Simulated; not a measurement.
Runs of the program on Te2Mo. The cell holds a slab with vacuum, 3 atoms: a = 3.560 Å, b = 3.560 Å, c = 17.524 Å, α = 90.00°, β = 90.00°, γ = 120.00°.

```tsv
task	level	cutoff (eV)	basis error allowed	gap on the mesh (eV)	V0 of scaled cells (Å³/atom)	B0 (GPa)	largest force (eV/Å)
equation of state	PBEsol	-	0.001 eV/atom	-	62.34	41	-
equation of state	r2SCAN	-	0.002 eV/atom	-	64.12	38	-
band structure	PBEsol	239	0.002 eV/atom	1.05	-	-	0.17
equation of state	LDA	-	0.002 eV/atom	-	(b)	43	-
single point	PBEsol	259	0.001 eV/atom	1.05	-	-	0.17
band structure	LDA	239	0.002 eV/atom	(c)	-	-	0.42
band structure	r2SCAN	239	0.002 eV/atom	1.12	-	-	(a)
```

Alike in all rows: potentials or basis all-electron LAPW, scalar-relativistic; no spin polarisation; cell as given; k mesh 9 × 9 × 2; smearing fermi-dirac 0.05 eV.

Question: Fill in the values left out.

Answer: (a) 0.01; (b) 61.21; (c) 1.04.

Caveats: spin-orbit coupling is left out, which moves the levels of the heavy elements (some runs); the cell was scaled at fixed shape and fractional positions, which overstates the stiffness of a crystal with free parameters, most of all of layers and chains (some runs).

A k mesh can miss the band edges, and the runs leave out spin-orbit coupling on Mo, Te.

Not every run made on this cell is shown here.

Wall times with 3 atoms in the input: PBEsol single point, 43 s; LDA band structure, 70 s; PBEsol band structure, 71 s; r2SCAN band structure, 83 s; LDA equation of state, 3.7 min; r2SCAN equation of state, 4.6 min; PBEsol equation of state, 5.2 min. They ran on 2 threads of Arm Neoverse V1 or Arm Neoverse V2. Each time covers all that its run computed. The hosts were shared, and the program was a development build.
